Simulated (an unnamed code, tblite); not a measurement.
## A script for Na₃P (GFN1-xTB)

These are simulated results from tblite 0.8.0, not measurements. The cell began as a measured structure and was relaxed with r2SCAN in plane waves (unnamed code). All runs are without spin polarisation.

Space group P6_3/mmc (No. 194), hexagonal; conventional cell a = 4.929 Å, c = 8.774 Å, 23.07 Å³ an atom. 

tblite solves periodic systems at the zone centre alone, so the script builds a cluster of 2×2×1 conventional cells (32 atoms), which folds in a coarse mesh of k points.

run.py reads:

```python
import json
from ase import Atoms
from ase.build import make_supercell
from ase.units import Bohr, GPa, Hartree
from tblite.interface import Calculator

atoms = Atoms(['Na', 'Na', 'Na', 'Na', 'Na', 'Na', 'P', 'P'],
              cell=[[4.92876638, 0.0, 0.0], [-2.46438319, 4.26843689, 0.0], [0.0, 0.0, 8.77420596]],
              scaled_positions=[[0.0, 0.0, 0.25], [0.0, 0.0, 0.75], [0.333333333, 0.666666667, 0.58060477], [0.666666667, 0.333333333, 0.08060477], [0.333333333, 0.666666667, 0.91939523], [0.666666667, 0.333333333, 0.41939523], [0.333333333, 0.666666667, 0.25], [0.666666667, 0.333333333, 0.75]],
              pbc=True)
cluster = make_supercell(atoms, [[2, 0, 0], [0, 2, 0], [0, 0, 1]])
calc = Calculator('GFN1-xTB', cluster.numbers, cluster.positions / Bohr, lattice=cluster.cell[:] / Bohr, periodic=cluster.pbc)
calc.set('temperature', 0.02 / Hartree)
calc.set('max-iter', 150)
res = calc.singlepoint()
levels = res.get('orbital-energies') * Hartree
nv = round(res.get('orbital-occupations').sum() / 2)
cells = len(cluster) // len(atoms)
out = {'energy_per_cell': res.get('energy') * Hartree / cells, 'homo': levels[nv - 1], 'lumo': levels[nv],
       'stress': (-res.get('virial') * Hartree / cluster.get_volume() / GPa).tolist(), 'charges': res.get('charges')[:len(atoms)].tolist(), 'electrons': 2 * nv / cells}
json.dump(out, open('results.json', 'w'))
for key, value in out.items():
    print(key, value)
```

Command: `python run.py`.

Output:

```
------------------------------------------------------------
  cycle        total energy    energy error   density error
------------------------------------------------------------
      1     -24.90811096055  -2.4792503E+01   8.5543996E-01
      2     -1.722690261645   2.3185421E+01   8.7754315E-01
      3     -23.13821527192  -2.1415525E+01   6.3373979E-01
      4     -26.65937430546  -3.5211590E+00   2.3326152E-01
      5     -27.94884949678  -1.2894752E+00   8.8494478E-02
      6     -27.99585139358  -4.7001897E-02   3.4675604E-02
      7     -27.99432663029   1.5247633E-03   8.3687732E-03
      8     -27.99588347429  -1.5568440E-03   1.4457730E-03
      9     -27.99591341379  -2.9939494E-05   1.2711455E-03
     10     -27.99591513788  -1.7240934E-06   9.0503381E-04
     11     -27.99591574590  -6.0801990E-07   1.1208119E-04
     12     -27.99591575280  -6.8976433E-09   1.1520825E-04
     13     -27.99591575671  -3.9148169E-09   3.6239728E-05
     14     -27.99591576005  -3.3341436E-09   5.3316321E-06
------------------------------------------------------------

energy_per_cell -190.45191771307768
homo -1.566665069513337
lumo -1.5666650680697702
stress [[2.6478157913189637, -0.0006729984976813547, 1.7524834046121847e-05], [-0.0006729984976816027, 2.6470387009522627, -1.0117630174695055e-05], [1.7524834046157216e-05, -1.0117630174697518e-05, 3.1434347119370223]]
charges [0.2732274585488484, 0.27322698707470716, 0.25485540280284635, 0.25476501765100945, 0.2547649380654982, 0.25485548225825344, -0.7828541831018323, -0.782884941517491]
electrons 16.0
```

The cycle table is in hartree for the whole cluster, and the lines after it are in eV (the energy for one cell). The printed stress is in GPa and positive in compression, and the pressure is its mean diagonal.

GFN1-xTB gives no gap at the points read. On the same cell, plane-wave PBE (unnamed code, 6×6×4 k points and the special points) gives a gap of 0.48 eV and r2SCAN a gap of 0.98 eV; on shared hosts these took about 9.6 and 19 core-seconds on the 8-atom cell. Semilocal gaps usually lie below measured ones.

The same script was run on cells scaled at fixed shape and fractional coordinates:

```tsv
volume (Å³/atom)	energy (meV/atom)	pressure (GPa, positive in compression)	gap (eV)
20.31	86.1	7.58	0.00
21.69	32.6	4.85	0.00
23.07	0.0	2.81	0.00
24.46	-17.7	1.35	0.00
25.84	-24.5	0.29	0.00
```

The minimum lies beyond the largest of these volumes.

xTB was fitted mostly to molecules, and a small cluster samples few k points, so gaps, pressures and kinks along a curve can be far from a solid's.
